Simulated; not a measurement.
## Stress against strain in AgBr

```xyz
2
Lattice="0.0000 2.8861 2.8861 2.8861 0.0000 2.8861 2.8861 2.8861 0.0000" Properties=species:S:1:pos:R:3 pbc="T T T"
Ag    2.8861    2.8861    2.8861
Br    0.0000    0.0000    0.0000
```

Atoms are numbered in the order listed.

The conventional cell has a = 5.772 Å, b = 5.772 Å, c = 5.772 Å, α = 90.00°, β = 90.00°, γ = 90.00°. Ag (atom 1) has 6 Br at 2.89 Å as nearest neighbours. Br (atom 2) is surrounded by 6 Ag at 2.89 Å.

The cell is COD entry 9011682, as deposited and not checked against the literature; nothing was relaxed.

Computed with DFT, PBE, all-electron LAPW, scalar-relativistic.

Numerical set-up: a Γ-centred 7×7×7 k mesh, Fermi–Dirac smearing of 0.03 eV, basis error target 0.5 meV/atom, no spin polarisation.

The strain is applied along the Cartesian axes of the cell as listed (the other components stay zero). Fractional coordinates are held (clamped ions).

σ is the change of stress from the unstrained cell, whose pressure is 1.52 GPa (positive in compression); in σ tension is positive, so slopes are stress–strain coefficients at that pressure.

Only quantities that a quadratic follows smoothly over the whole series are listed; rougher ones are left out.

```tsv
εzz	σzz (GPa)	σxx (GPa)
-0.0300	-2.51	-1.20
-0.0100	-0.73	-0.37
0.0000	0.00	0.00
0.0100	0.63	0.35
0.0200	1.18	0.68
0.0300	1.65	0.99
```

(1) Fit the series and read off the stiffness at zero strain.

(2) One run, at εzz = -0.0200, is withheld. Predict its row.

Answers

(1) Least-squares fits y = p0 + p1 x + p2 x² to the rows give σzz (GPa): p1 = 69.1, p2 = -480; σxx (GPa): p1 = 36.4, p2 = -120. So C11 = 69 GPa and C12 = 36 GPa, which gives B = (C11 + 2 C12)/3 = 47 GPa.

(2) The fits give -1.58, -0.78; the run gave -1.56, -0.77.

Run times: 7 timed runs behind this (inputs of 2 atoms) took 7.4 to 11 s of wall time each (median 9.1 s), on one thread of Intel Xeon 6975P-C (Granite Rapids). Launch command: `dft run input.yaml --threads 1 --pin off --max-ram 3072MiB --backend cpu --events-out ev --progress --plain --runs-dir out`. The hosts were shared, and the program was a development build.
